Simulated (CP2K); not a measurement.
P2W:

```
W P
1.0
     5.80000    0.00000    0.00000
    -4.93650    3.04483    0.00000
     0.00000    0.00000    4.97320
W P
2 4
Direct
  0.09314 0.90686 0.50000
  0.90686 0.09314 0.00000
  0.29800 0.70200 0.30030
  0.70200 0.29800 0.80030
  0.42990 0.57010 0.61670
  0.57010 0.42990 0.11670
```

Base run:

| Property | Result |
| --- | --- |
| Program | CP2K 2026.2 |
| Functional | r2SCAN |
| Potentials or basis | POTENTIAL_UZH W GTH-SCAN-q14, P GTH-SCAN-q5; TZVP-MOLOPT-SCAN-GTH basis |
| Density cutoff | 9184 eV |
| k mesh | 9 × 9 × 6 |
| Occupations | fermi-dirac, width 0.0259 eV |
| Spin | no spin polarisation |

Its results: band gap on the k mesh none (metal or under the smearing width); pressure 0.4 GPa; largest force 0.220 eV/Å.

Task: The run is repeated on the same cell with these changes: functional from r2SCAN to TASK; occupations from fermi-dirac, width 0.0259 eV to fermi-dirac, width 0.01 eV. What comes out?

Result: Band gap on the k mesh none (metal or under the smearing width); pressure 3.0 GPa; largest force 0.306 eV/Å.

Caveats: spin-orbit coupling is left out, which moves the levels of the heavy elements; the basis of atomic orbitals isn't converged, which shifts pressures, moduli and gaps; the potentials were made for another functional, which shifts forces and pressure (some runs).

Wall times with 6 atoms in the input: r2SCAN band structure, 99 s; TASK band structure, 1.7 min. They ran on 3 MPI ranks of Arm Neoverse V2. Launch command: `OMP_NUM_THREADS=1 mpirun -n 3 cp2k.psmp -i p2w_bands.inp -o p2w_bands.out`. This isn't a like-for-like benchmark. The hosts were shared, so the times are rough.
